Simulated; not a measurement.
Input for the program (plane-wave DFT, PAW):

```yaml
crystal:
  lattice:
    - [-2.0902901617, 2.0902901617, 3.4910926925]
    - [2.0902901617, -2.0902901617, 3.4910926925]
    - [2.0902901617, 2.0902901617, -3.4910926925]
  atoms:
    - { symbol: Cs, position: [0.0, 0.0, 0.0] }
    - { symbol: O, position: [0.4061490345, 0.4061490345, 0.0], spin: 0.34 }
    - { symbol: O, position: [0.5938509655, 0.5938509655, 0.0], spin: 0.34 }
basis:
  ecutwfc: 420
kpoints:
  mp_grid: { grid: [14, 14, 14] }
hamiltonian:
  xc: pbesol
scf:
  occupations: { method: gaussian, width: 0.1 }
output:
  forces: true
  stress: true
  eigenvalues: true
  populations: true
magnetization:
  spin_polarized: true
relax:
  adjacent_minimum: "off"
  f_tol: 0.01
  max_steps: 30
  cell: { stress_tol: 0.1, fix: [volume] }
```

Launched with
```bash
dft run input.yaml --threads 1 --pin off --max-ram 2560MiB --backend cpu --events-out ev --progress --plain --runs-dir out
```

Theory: DFT PBEsol, scalar-relativistic, plane waves, PAW.

Part of what the program printed, abridged:

```
Pseudopotentials: kind: paw
Pseudopotential: Cs, paw, valence charge 9, recommended cutoff 420 eV (normal)
Pseudopotential: O, paw, valence charge 6, recommended cutoff 420 eV (normal)
Functional definition: PBEsol
Crystal: 3 atoms, lattice volume = 61.015 Å³
Basis set: ecut = 420 eV, 1191 PW (Γ), exchange–correlation on 64×64×64 points (8 copies of the dense FFT grid, shifted against one another)
Bands: 15, of which v1, the nominal top of the filled ones, is band 11 counted from 1 (10 counted from 0)
Symmetry: 16 space group operations
Space group: I4/mmm (ITA 139), of the structure as read, at distance tolerance 3.9e-5 Å
Magnetic group: BNS 139.531 (UNI 1191), of the structure as read, at distance tolerance 3.9e-5 Å
k-points: 244 of 2744
Initial density: superposition of atomic densities (chi_scale 0.1, normalization cell, long waves kept (reshape's long-wave potential 0.00 eV rms))
Starting moments: Σ|m| = 0.68 μB on 2 of 3 sites
Initial wavefunctions: pseudopotential atomic-orbital guess
Functional: x = pbesol(κ = 0.804, μ = 0.12345679), c = pbesol(β = 0.046)
SCF iter   1: F=—  HF=-6707.554207 eV  |F-HF|=—  |Δ(HF+E_count)|=         —  Δρ=5.48e-2 (↑5.41e-2 ↓5.48e-2) dr2=8.36e0  dr2_m=8.06e-2  M=0.845 μB ∫|m|=0.853 μB  β_m=1.00  ethr=3.10e-3  ⟨swp⟩=6.4  Hψ=46586  notcnv=0
spin=Collinear: Kerker preconditioning applied to the charge; magnetization (m = ρ↑ − ρ↓) channel mixes plain (no charge-response kernel on spin).
SCF iter   2: F=—  HF=-6705.979335 eV  |F-HF|=—  |Δ(HF+E_count)|=    1.57e0  Δρ=3.22e-2 (↑2.82e-2 ↓3.22e-2) dr2=2.70e0  dr2_m=2.90e-2  M=1.000 μB ∫|m|=1.021 μB  β_m=1.00  ethr=3.10e-3  ⟨swp⟩=3.0  Hψ=19041  notcnv=0  defer=11
SCF iter   3: F=—  HF=-6705.208716 eV  |F-HF|=—  |Δ(HF+E_count)|=   7.71e-1  Δρ=1.52e-2 (↑1.52e-2 ↓1.30e-2) dr2=4.17e-1  dr2_m=2.57e-3  M=1.000 μB ∫|m|=1.030 μB  β_m=1.00  ethr=3.10e-3  ⟨swp⟩=4.7  Hψ=21944  notcnv=0  defer=2
SCF iter   4: F=—  HF=-6705.060204 eV  |F-HF|=—  |Δ(HF+E_count)|=   1.49e-1  Δρ=7.13e-3 (↑7.13e-3 ↓5.99e-3) dr2=6.74e-2  dr2_m=2.86e-4  M=1.000 μB ∫|m|=1.030 μB  β_m=1.00  ethr=1.99e-3  ⟨swp⟩=4.3  Hψ=19383  notcnv=0  defer=2
SCF iter   5: F=—  HF=-6705.055401 eV  |F-HF|=—  |Δ(HF+E_count)|=   4.80e-3  Δρ=2.97e-3 (↑2.97e-3 ↓2.93e-3) dr2=1.73e-2  dr2_m=2.67e-5  M=1.000 μB ∫|m|=1.033 μB  β_m=0.30  ethr=3.21e-4  ⟨swp⟩=3.2  Hψ=15518  notcnv=0
Mixer restart at iter 5: flushing history
spin-set hold released at iteration 5 (site moments contracting): the magnetisation degrees of freedom join the quasi-Newton model from the next iteration; the mixer history was flushed
SCF iter   6: F=—  HF=-6705.059855 eV  |F-HF|=—  |Δ(HF+E_count)|=   4.45e-3  Δρ=2.13e-3 (↑2.13e-3 ↓2.12e-3) dr2=1.06e-2  dr2_m=3.18e-5  M=1.000 μB ∫|m|=1.034 μB  β_m=0.65  ethr=8.22e-5  ⟨swp⟩=1.0  Hψ=7491  notcnv=0
SCF iter   7: F=—  HF=-6705.065721 eV  |F-HF|=—  |Δ(HF+E_count)|=   5.87e-3  Δρ=4.90e-4 (↑4.90e-4 ↓4.81e-4) dr2=8.72e-4  dr2_m=1.23e-5  M=1.000 μB ∫|m|=1.037 μB  β_m=0.77  ethr=5.03e-5  ⟨swp⟩=2.9  Hψ=12825  notcnv=0
SCF iter   8: F=—  HF=-6705.066091 eV  |F-HF|=—  |Δ(HF+E_count)|=   3.70e-4  Δρ=1.96e-4 (↑1.96e-4 ↓1.90e-4) dr2=1.03e-4  dr2_m=5.15e-8  M=1.000 μB ∫|m|=1.037 μB  β_m=0.88  ethr=4.15e-6  ⟨swp⟩=2.4  Hψ=11648  notcnv=0
SCF iter   9: F=—  HF=-6705.066199 eV  |F-HF|=—  |Δ(HF+E_count)|=   1.08e-4  Δρ=5.25e-5 (↑5.25e-5 ↓5.25e-5) dr2=8.61e-6  dr2_m=5.19e-7  M=1.000 μB ∫|m|=1.037 μB  β_m=0.94  ethr=4.91e-7  ⟨swp⟩=2.0  Hψ=11465  notcnv=0
SCF iter  10: F=—  HF=-6705.066204 eV  |F-HF|=—  |Δ(HF+E_count)|=   4.81e-6  Δρ=1.57e-5 (↑1.51e-5 ↓1.57e-5) dr2=1.26e-6  dr2_m=1.11e-9  M=1.000 μB ∫|m|=1.037 μB  β_m=0.97  ethr=4.10e-8  ⟨swp⟩=2.0  Hψ=11437  notcnv=0
SCF iter  11: F=—  HF=-6705.066206 eV  |F-HF|=—  |Δ(HF+E_count)|=   1.82e-6  Δρ=4.12e-6 (↑3.95e-6 ↓4.12e-6) dr2=2.81e-8  dr2_m=5.40e-9  M=1.000 μB ∫|m|=1.037 μB  β_m=0.99  ethr=4.76e-10  ⟨swp⟩=6.0  Hψ=44070  notcnv=0
SCF iter  12: F=-6705.066206 eV  HF=-6705.066206 eV  |F-HF|=2.36e-10  |Δ(HF+E_count)|=   3.78e-8  Δρ=5.59e-7 (↑5.59e-7 ↓4.66e-7) dr2=5.66e-10  dr2_m=6.77e-11  M=1.000 μB ∫|m|=1.037 μB  β_m=0.99  ethr=1.34e-10  ⟨swp⟩=4.0  Hψ=27673  notcnv=0
SCF iter  13: F=-6705.066206 eV  HF=-6705.066206 eV  |F-HF|=5.09e-11  |Δ(HF+E_count)|=  2.76e-10  Δρ=1.41e-7 (↑1.41e-7 ↓1.22e-7) dr2=7.00e-11  dr2_m=1.26e-12  M=1.000 μB ∫|m|=1.037 μB  ethr=2.70e-12  ⟨swp⟩=1.0  Hψ=21277  notcnv=0
SCF 1 converged in 13 iterations: F = -6705.066206 eV  dr2 = 7.00e-11
relax step   1: F+E_penalty+E_count = -6705.06620591 eV  Δ(F+E_penalty+E_count) = +0.000e0 eV  max|allowed force component| = 5.594e-1 eV/Å  Δτ_max = 0.0000 Å  P = +3.250 GPa  Ω = 61.015 Å³  fix = [volume]  reactions: volume +3.250 GPa (13 SCF iters, dr2 threshold 1.00e-7 eV, accepted)
Initial density: handed on by an earlier stage of this run
Starting moments: Σ|m| = 0.68 μB on 2 of 3 sites; this step starts from the density that it was given
Initial wavefunctions: those handed on with the density
SCF iter   1: F=—  HF=-6705.069210 eV  |F-HF|=—  |Δ(HF+E_count)|=         —  Δρ=6.75e-4 (↑6.75e-4 ↓4.89e-4) dr2=3.70e-4  dr2_m=2.14e-5  M=1.000 μB ∫|m|=1.037 μB  β_m=0.30  ethr=1.67e-6  ⟨swp⟩=2.1  Hψ=46865  notcnv=0
spin=Collinear: Kerker preconditioning applied to the charge; magnetization (m = ρ↑ − ρ↓) channel mixes plain (no charge-response kernel on spin).
SCF iter   2: F=—  HF=-6705.069140 eV  |F-HF|=—  |Δ(HF+E_count)|=   7.00e-5  Δρ=4.32e-4 (↑4.32e-4 ↓2.88e-4) dr2=1.45e-4  dr2_m=1.11e-5  M=1.000 μB ∫|m|=1.037 μB  β_m=0.52  ethr=1.67e-6  ⟨swp⟩=1.7  Hψ=10140  notcnv=0
SCF iter   3: F=—  HF=-6705.069103 eV  |F-HF|=—  |Δ(HF+E_count)|=   3.70e-5  Δρ=1.14e-4 (↑1.14e-4 ↓7.14e-5) dr2=1.93e-5  dr2_m=8.88e-7  M=1.000 μB ∫|m|=1.037 μB  β_m=0.76  ethr=6.91e-7  ⟨swp⟩=2.4  Hψ=11950  notcnv=0
SCF iter   4: F=—  HF=-6705.069098 eV  |F-HF|=—  |Δ(HF+E_count)|=   4.66e-6  Δρ=2.28e-5 (↑2.28e-5 ↓2.16e-5) dr2=1.44e-6  dr2_m=1.57e-8  M=1.000 μB ∫|m|=1.037 μB  β_m=0.88  ethr=9.18e-8  ⟨swp⟩=2.6  Hψ=12279  notcnv=0
SCF iter   5: F=-6705.069099 eV  HF=-6705.069099 eV  |F-HF|=8.59e-8  |Δ(HF+E_count)|=   4.85e-7  Δρ=6.53e-6 (↑6.53e-6 ↓6.07e-6) dr2=9.59e-8  dr2_m=3.02e-10  M=1.000 μB ∫|m|=1.037 μB  ethr=1.43e-9  ⟨swp⟩=5.1  Hψ=33747  notcnv=0
SCF 2 converged in 5 iterations: F = -6705.069099 eV  dr2 = 9.59e-8
relax step   2: F+E_penalty+E_count = -6705.06909897 eV  Δ(F+E_penalty+E_count) = -2.893e-3 eV  max|allowed force component| = 2.484e-1 eV/Å  Δτ_max = 0.0026 Å  P = +2.927 GPa  Ω = 61.015 Å³  fix = [volume]  reactions: volume +2.927 GPa (5 SCF iters, dr2 threshold 3.00e-7 eV, accepted)
SCF iter   1: F=—  HF=-6705.069872 eV  |F-HF|=—  |Δ(HF+E_count)|=         —  Δρ=6.08e-4 (↑6.08e-4 ↓4.16e-4) dr2=2.31e-4  dr2_m=2.16e-5  M=1.000 μB ∫|m|=1.037 μB  β_m=0.30  ethr=1.09e-6  ⟨swp⟩=2.4  Hψ=45491  notcnv=0
spin=Collinear: Kerker preconditioning applied to the charge; magnetization (m = ρ↑ − ρ↓) channel mixes plain (no charge-response kernel on spin).
SCF iter   2: F=—  HF=-6705.069833 eV  |F-HF|=—  |Δ(HF+E_count)|=   3.89e-5  Δρ=3.97e-4 (↑3.97e-4 ↓2.46e-4) dr2=8.57e-5  dr2_m=1.13e-5  M=1.000 μB ∫|m|=1.037 μB  β_m=0.51  ethr=1.09e-6  ⟨swp⟩=1.5  Hψ=9224  notcnv=0
SCF iter   3: F=—  HF=-6705.069818 eV  |F-HF|=—  |Δ(HF+E_count)|=   1.53e-5  Δρ=1.03e-4 (↑1.03e-4 ↓5.64e-5) dr2=1.01e-5  dr2_m=9.31e-7  M=1.000 μB ∫|m|=1.037 μB  β_m=0.76  ethr=4.08e-7  ⟨swp⟩=2.4  Hψ=12027  notcnv=0
SCF iter   4: F=—  HF=-6705.069816 eV  |F-HF|=—  |Δ(HF+E_count)|=   1.74e-6  Δρ=1.57e-5 (↑1.57e-5 ↓1.43e-5) dr2=7.11e-7  dr2_m=8.84e-9  M=1.000 μB ∫|m|=1.037 μB  β_m=0.88  ethr=4.82e-8  ⟨swp⟩=2.7  Hψ=11912  notcnv=0
SCF iter   5: F=-6705.069816 eV  HF=-6705.069816 eV  |F-HF|=5.79e-8  |Δ(HF+E_count)|=   2.39e-7  Δρ=4.92e-6 (↑4.92e-6 ↓4.07e-6) dr2=6.90e-8  dr2_m=5.30e-10  M=1.000 μB ∫|m|=1.037 μB  ethr=1.43e-9  ⟨swp⟩=4.8  Hψ=29900  notcnv=0
SCF 3 converged in 5 iterations: F = -6705.069816 eV  dr2 = 6.90e-8
relax step   3: F+E_penalty+E_count = -6705.06981630 eV  Δ(F+E_penalty+E_count) = -7.173e-4 eV  max|allowed force component| = 5.860e-3 eV/Å  Δτ_max = 0.0026 Å  P = +2.676 GPa  Ω = 61.015 Å³  energy of the carried Pulay correction = +5.719e-17 eV  fix = [volume]  reactions: volume +2.676 GPa (5 SCF iters, dr2 threshold 3.00e-7 eV, accepted)
Initial wavefunctions: pseudopotential atomic-orbital guess (no wavefunctions were taken with the density)
SCF iter   1: F=—  HF=-6705.069670 eV  |F-HF|=—  |Δ(HF+E_count)|=         —  Δρ=1.43e-5 (↑1.43e-5 ↓1.27e-5) dr2=8.53e-8  dr2_m=1.49e-9  M=1.000 μB ∫|m|=1.037 μB  β_m=0.30  ethr=3.12e-7  ⟨swp⟩=3.0  Hψ=61716  notcnv=0
spin=Collinear: Kerker preconditioning applied to the charge; magnetization (m = ρ↑ − ρ↓) channel mixes plain (no charge-response kernel on spin).
SCF iter   2: F=—  HF=-6705.069672 eV  |F-HF|=—  |Δ(HF+E_count)|=   2.85e-6  Δρ=1.02e-5 (↑1.02e-5 ↓9.09e-6) dr2=5.89e-8  dr2_m=7.84e-10  M=1.000 μB ∫|m|=1.037 μB  β_m=0.65  ethr=4.06e-10  ⟨swp⟩=2.1  Hψ=10302  notcnv=0
SCF iter   3: F=—  HF=-6705.069675 eV  |F-HF|=—  |Δ(HF+E_count)|=   2.73e-6  Δρ=2.22e-6 (↑2.22e-6 ↓2.05e-6) dr2=5.71e-9  dr2_m=2.96e-11  M=1.000 μB ∫|m|=1.037 μB  β_m=0.82  ethr=2.80e-10  ⟨swp⟩=2.2  Hψ=11361  notcnv=0
SCF iter   4: F=—  HF=-6705.069675 eV  |F-HF|=—  |Δ(HF+E_count)|=   1.66e-7  Δρ=7.49e-7 (↑7.49e-7 ↓6.02e-7) dr2=4.64e-10  dr2_m=7.69e-12  M=1.000 μB ∫|m|=1.037 μB  β_m=0.82  ethr=2.72e-11  ⟨swp⟩=2.0  Hψ=11305  notcnv=0
SCF iter   5: F=-6705.069675 eV  HF=-6705.069675 eV  |F-HF|=1.74e-10  |Δ(HF+E_count)|=   5.90e-9  Δρ=1.65e-7 (↑1.65e-7 ↓1.54e-7) dr2=3.10e-11  dr2_m=6.34e-13  M=1.000 μB ∫|m|=1.037 μB  ethr=1.00e-12  ⟨swp⟩=4.4  Hψ=27017  notcnv=0
SCF 4 converged in 5 iterations: F = -6705.069675 eV  dr2 = 3.10e-11
SCF iter   1: F=—  HF=-6705.069564 eV  |F-HF|=—  |Δ(HF+E_count)|=         —  Δρ=3.13e-4 (↑3.13e-4 ↓1.29e-4) dr2=2.95e-5  dr2_m=7.63e-6  M=1.000 μB ∫|m|=1.037 μB  β_m=0.30  ethr=1.14e-7  ⟨swp⟩=2.0  Hψ=46974  notcnv=0
spin=Collinear: Kerker preconditioning applied to the charge; magnetization (m = ρ↑ − ρ↓) channel mixes plain (no charge-response kernel on spin).
SCF iter   2: F=—  HF=-6705.069562 eV  |F-HF|=—  |Δ(HF+E_count)|=   1.70e-6  Δρ=2.17e-4 (↑2.17e-4 ↓8.54e-5) dr2=1.44e-5  dr2_m=4.08e-6  M=1.000 μB ∫|m|=1.037 μB  β_m=0.63  ethr=1.14e-7  ⟨swp⟩=1.0  Hψ=7322  notcnv=0
SCF iter   3: F=—  HF=-6705.069561 eV  |F-HF|=—  |Δ(HF+E_count)|=   8.39e-7  Δρ=1.73e-5 (↑1.73e-5 ↓1.53e-5) dr2=1.02e-6  dr2_m=2.39e-8  M=1.000 μB ∫|m|=1.037 μB  β_m=0.74  ethr=6.84e-8  ⟨swp⟩=2.4  Hψ=11520  notcnv=0
SCF iter   4: F=—  HF=-6705.069561 eV  |F-HF|=—  |Δ(HF+E_count)|=   7.12e-8  Δρ=9.31e-6 (↑9.31e-6 ↓7.30e-6) dr2=2.15e-7  dr2_m=2.36e-9  M=1.000 μB ∫|m|=1.037 μB  β_m=0.87  ethr=4.86e-9  ⟨swp⟩=2.0  Hψ=11792  notcnv=0
SCF iter   5: F=-6705.069561 eV  HF=-6705.069561 eV  |F-HF|=9.59e-9  |Δ(HF+E_count)|=   6.20e-8  Δρ=2.38e-6 (↑2.38e-6 ↓1.75e-6) dr2=9.55e-9  dr2_m=2.78e-10  M=1.000 μB ∫|m|=1.037 μB  ethr=1.33e-10  ⟨swp⟩=2.4  Hψ=27376  notcnv=0
SCF 5 converged in 5 iterations: F = -6705.069561 eV  dr2 = 9.55e-9
relax step   5: F+E_penalty+E_count = -6705.06956099 eV  Δ(F+E_penalty+E_count) = +1.143e-4 eV  max|allowed force component| = 1.285e-3 eV/Å  Δτ_max = 0.0012 Å  P = +2.672 GPa  Ω = 61.015 Å³  energy of the carried Pulay correction = -1.503e-4 eV  fix = [volume]  reactions: volume +2.672 GPa (5 SCF iters, dr2 threshold 2.80e-8 eV, accepted)
SCF iter   1: F=—  HF=-6705.069713 eV  |F-HF|=—  |Δ(HF+E_count)|=         —  Δρ=6.71e-6 (↑6.71e-6 ↓5.28e-6) dr2=1.65e-8  dr2_m=5.70e-10  M=1.000 μB ∫|m|=1.037 μB  β_m=0.30  ethr=3.03e-7  ⟨swp⟩=3.0  Hψ=61756  notcnv=0
spin=Collinear: Kerker preconditioning applied to the charge; magnetization (m = ρ↑ − ρ↓) channel mixes plain (no charge-response kernel on spin).
SCF iter   2: F=—  HF=-6705.069713 eV  |F-HF|=—  |Δ(HF+E_count)|=   7.53e-8  Δρ=4.84e-6 (↑4.84e-6 ↓3.82e-6) dr2=1.01e-8  dr2_m=2.89e-10  M=1.000 μB ∫|m|=1.037 μB  β_m=0.65  ethr=7.87e-11  ⟨swp⟩=2.6  Hψ=12466  notcnv=0
SCF iter   3: F=—  HF=-6705.069713 eV  |F-HF|=—  |Δ(HF+E_count)|=   2.46e-8  Δρ=5.81e-7 (↑5.81e-7 ↓5.31e-7) dr2=9.65e-10  dr2_m=2.50e-12  M=1.000 μB ∫|m|=1.037 μB  β_m=0.72  ethr=4.82e-11  ⟨swp⟩=2.1  Hψ=11242  notcnv=0
SCF iter   4: F=—  HF=-6705.069713 eV  |F-HF|=—  |Δ(HF+E_count)|=  7.62e-10  Δρ=3.24e-7 (↑3.24e-7 ↓3.00e-7) dr2=3.43e-10  dr2_m=8.14e-13  M=1.000 μB ∫|m|=1.037 μB  β_m=0.86  ethr=4.59e-12  ⟨swp⟩=2.4  Hψ=12063  notcnv=0
SCF iter   5: F=-6705.069713 eV  HF=-6705.069713 eV  |F-HF|=1.00e-11  |Δ(HF+E_count)|=  4.57e-10  Δρ=1.10e-7 (↑1.07e-7 ↓1.10e-7) dr2=2.18e-11  dr2_m=2.87e-13  M=1.000 μB ∫|m|=1.037 μB  ethr=1.00e-12  ⟨swp⟩=2.9  Hψ=26249  notcnv=0
SCF 6 converged in 5 iterations: F = -6705.069713 eV  dr2 = 2.18e-11
SCF converged after 5 iterations
Magnetization: 1.0000 μB (11.0000 up, 10.0000 down)
Absolute magnetization: 1.0369 μB (∫|ρ↑−ρ↓|, with the PAW one-centre terms)
Spin contamination: 0.0045 ħ² per cell (⟨S²⟩ above its minimum at these occupations)
Per-site moments (μB) at R_I (Å): [(-2.60660665e-5, 1.16710631), (0.31090120, 0.54586010), (0.31090120, 0.54586010)]
Free energy (F): -6705.069713 eV
Harris-Foulkes:  -6705.069713 eV  (|F-HF|=1.00e-11)
Internal energy: -6705.055047 eV  (E = F + TS)
E sigma→0 (E₀):  -6705.062380 eV
Entropy (-TS):   -0.014666 eV (-4.889 meV/atom)
Fermi energy:    5.653263 eV
--- Per-component energies (eV) ---
  E_band       = -81.712263
  E_kinetic    = 489.647097
  E_local      = -1100.798137  (includes V_loc(G=0)·N_el)
  E_nonlocal   = 128.966484
  E_hartree    = 401.967320
  E_xc         = -317.691914
  E_vxc        = -312.080587  (∫ρ·V_xc dr)
  E_paw        = -5286.745511  (= ΣΔE_a)
  E_vpaw       = -91.386456  (= ΣTr[D̂ρ^β])
  E_aug_tail   = 0.004600  (compensation charges beyond the density's cutoff)
  E_ewald      = -1020.619724
  E_core_change = 0.214736  (= ΣΔE_core)
  E_smearing   = -0.014666  (= −TS)
--- Forces (eV/Å), atoms counted from 1 ---
  atom   1  Cs     0.00000000     0.00000000     0.00000000
  atom   2  O      0.00000000     0.00000000     0.00127697
  atom   3  O      0.00000000     0.00000000    -0.00127697
--- Stress (GPa, compression-positive) ---
        2.656539       0.000000       0.000000
        0.000000       2.656539       0.000000
        0.000000       0.000000       2.714915
  P = ⅓ Tr σ = 2.6760 GPa (26.760 kbar)
--- Band table (eV; the first three rows and the last of 488) ---
  k-point 0 ↑: bands = ["-18.6260", "-14.8326", "-9.0483", "-2.0170", "-2.0170", "-1.6567", "-1.4662", "0.3218", "0.3218", "4.3409", "4.3409", "9.8636", "10.5481", "12.8023", "13.0436"]
  k-point 1 ↑: bands = ["-18.6190", "-14.8375", "-9.0539", "-2.0614", "-1.9565", "-1.6126", "-1.4750", "0.1157", "0.3380", "4.3144", "4.3959", "10.0633", "10.7250", "12.7677", "12.9287"]
  k-point 2 ↑: bands = ["-18.6000", "-14.8483", "-9.0701", "-2.1822", "-1.8784", "-1.4942", "-1.4262", "-0.3745", "0.3842", "4.2417", "4.5348", "10.5602", "11.2391", "12.3923", "12.6828"]
  k-point 243 ↓: bands = ["-17.9211", "-14.8341", "-8.6095", "-2.2501", "-2.2501", "-1.5573", "-0.8602", "1.2484", "1.2484", "5.9687", "5.9687", "9.1420", "11.7130", "12.3594", "14.2134"]
--- Relaxed structure (4 steps of the walk, 4 accepted, 2 SCFs on fresh bases) ---
  F+E_penalty+E_count = -6705.06971295 eV   max|allowed force component| = 1.277e-3 eV/Å   (the final SCF, on the basis selected at the relaxed cell)
  cell:  # Å, volume = 61.0147 Å³
    - [-2.09031873, 2.09031873, 3.49099724]
    - [2.09031873, -2.09031873, 3.49099724]
    - [2.09031873, 2.09031873, -3.49099724]
  atoms:
    - { symbol: Cs, position: [0.0, 0.0, 0.0] }
    - { symbol: O, position: [0.40523501, 0.40523501, 0.0] }
    - { symbol: O, position: [0.59476498, 0.59476498, 0.0] }
--- Löwdin populations: 3 sites ---
  site symbol q [e]    m [muB]
     0     Cs      8.1247    -0.0013
     1      O      6.3525     0.5083
     2      O      6.3525     0.5083
  spilling = 0.008106 (of n_electrons = 21.000000)
```

The relaxation met its thresholds.

It took 2.9 min on 1 thread of Arm Neoverse V1 (shared host), peak memory 0.65 GiB.

Spin-orbit coupling is left out, which matters for the bands of heavy elements.